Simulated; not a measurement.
HfH2 under changes of volume

One of the cells (8.792 Å³/atom); the others are scaled copies at fixed shape and fractional positions:

```xyz
3
Lattice="-1.7390 1.7390 2.1805 1.7390 -1.7390 2.1805 1.7390 1.7390 -2.1805" Properties=species:S:1:pos:R:3 pbc="T T T"
Hf    0.0000    0.0000    0.0000
H     1.7390    0.0000    1.0902
H     0.0000    1.7390    1.0902
```

* Program: an electronic-structure code
* Functional: PBE
* Potentials or basis: all-electron LAPW, scalar-relativistic
* Cutoff: 291 eV (chosen from the basis error)
* Basis error allowed: 0.001 eV/atom
* k mesh: 11 × 11 × 11
* Occupations: fermi-dirac, width 0.05 eV
* Spin: no spin polarisation

```tsv
volume (Å³/atom)	energy over the lowest point (meV/atom)	pressure (GPa)
8.265	14.21	9.6
8.440	5.72	5.9
8.616	?	?
8.792	0.00	-0.5
8.968	2.06	-3.2
9.144	7.01	-5.7
9.320	14.56	-8.0
```

Q: What does the run at 8.616 Å³/atom give?

A: Energy over the lowest point 1.11 meV/atom; pressure 2.6 GPa.

Worked out: A Birch-Murnaghan fit of order 3 (a polynomial in V^(-2/3)) to the other rows has its minimum at 8.76 Å³/atom with B0 = V·E''(V) = 147 GPa and B' = 4.1 at fixed shape and positions, which overstates the stiffness. It gives 1.10 meV/atom at 8.616 Å³/atom, against the run's 1.11, and -dE/dV = 2.6 GPa, against 2.6.

Energies are extrapolated to zero smearing.

Cost: 7 timed runs behind this (PBE single point; inputs of 3 atoms) took 31 to 38 s of wall time each (median 33 s), on 2 threads of Intel Xeon at 2.5 GHz (Skylake/Cascade Lake). Launch command: `dft run input.yaml --threads 2 --pin off --max-ram 6144MiB --backend cpu --events-out ev --progress --plain --runs-dir out`. The hosts were shared with other jobs. The program was a development build.
